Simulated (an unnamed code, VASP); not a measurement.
## Two plane-wave programs on MgSe

```xyz
4
Lattice="4.2605 0.0000 0.0000 -2.1303 3.6897 0.0000 0.0000 0.0000 6.8203" Properties=species:S:1:pos:R:3 pbc="T T T"
Mg    2.1303    1.2299    3.3898
Mg    0.0000    2.4598    6.8000
Se    0.0000    2.4598    2.5780
Se    2.1303    1.2299    5.9881
```

Alike in both runs: task single point; functional PBE; k mesh 6 × 6 × 4; occupations gaussian, width 0.1 eV; no spin polarisation.

|  | VASP | unnamed code |
| --- | --- | --- |
| version | VASP 6.6.1 | unnamed code |
| potentials or method | VASP PAW PBE potentials, release 64 (Mg, Se) | scalar-relativistic, plane waves, PAW |
| plane-wave cutoff (eV) | 520 | 420 |
| valence electrons in the cell | 16 | 52 |

|  | VASP | unnamed code | unnamed code less VASP |
| --- | --- | --- | --- |
| gap on the k mesh at the Fermi level (eV) | 2.54 | 2.55 | +0.008 |
| least direct gap on the mesh (eV) | 2.54 | 2.55 | +0.008 |
| pressure (GPa) | 0.2 | 0.2 | +0.04 |
| largest component of the traceless stress (GPa) | 0.11 | 0.11 | -0.008 |
| rms of the force components (eV/Å) | 0.008 | 0.008 | -0.0005 |

Atom by atom the forces differ by 0.000 eV/Å (rms over components). The two sets of potentials don't hold the same shells in valence.

How long it took:

- unnamed code: 1.8 s of wall time on 2 threads of an Intel Xeon Platinum 8488C (Sapphire Rapids), started by `dft run input.yaml --threads 2 --pin off --max-ram 5120MiB --backend cpu --events-out ev --progress --plain --runs-dir out`.

Each run was timed once on a host shared with other jobs, which can slow it. A time includes anything else that the run computed. The unnamed code was a development build.
